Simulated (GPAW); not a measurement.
Crystal: SiRu.

```
Ru Si
1.0
     2.91612    0.00000    0.00000
     0.00000    2.91612    0.00000
     0.00000    0.00000    2.91612
Ru Si
1 1
Direct
  0.00000 0.00000 0.00000
  0.50000 0.50000 0.50000
```

The cell comes from a database or a generator and needn't be the stable form of this composition.

* Program: GPAW 26.7.0
* Task: relaxation of cell and atoms
* Functional: PBEsol
* Dispersion: D3
* Potentials or basis: PAW data sets generated in the run's folder for this functional
* Cutoff: 600 eV
* Basis: pw
* k mesh: 9 × 9 × 9
* Occupations: fermi-dirac, width 0.05 eV
* Spin: no spin polarisation

At the start: pressure -5.8 GPa; volume 12.40 Å³/atom.

Task: Where does the relaxation end?

Result: Over 3 steps the energy falls by 4.5 meV/atom and the volume is 12.14 Å³/atom (-2.1 %); space group Pm-3m (No. 221, to 0.05 Å).

The path:
| step | energy change (eV) | largest force (eV/Å) | pressure (GPa) | volume (Å³) |
| --- | --- | --- | --- | --- |
| 1 | 0.0000 | 0.0000 | -5.84 | 24.80 |
| 2 | -0.0065 | 0.0000 | -3.23 | 24.56 |
| 3 | -0.0090 | 0.0000 | 0.08 | 24.27 |

Final structure:
```
CELL_PARAMETERS angstrom
2.89538 0.00000 0.00000
0.00000 2.89538 0.00000
0.00000 0.00000 2.89538
ATOMIC_POSITIONS crystal
Ru 0.00000 0.00000 0.00000
Si 0.50000 0.50000 0.50000
```

Caveat: the real-space grid changes only in steps as the cell moves; pairwise dispersion overbinds metals, which lowers pressure and volume.

Cost: the PBEsol+D3 cell relaxation behind this (2 atoms in its input) took 43 s (wall time) on one thread of Arm Neoverse V1. The host was shared with other jobs.
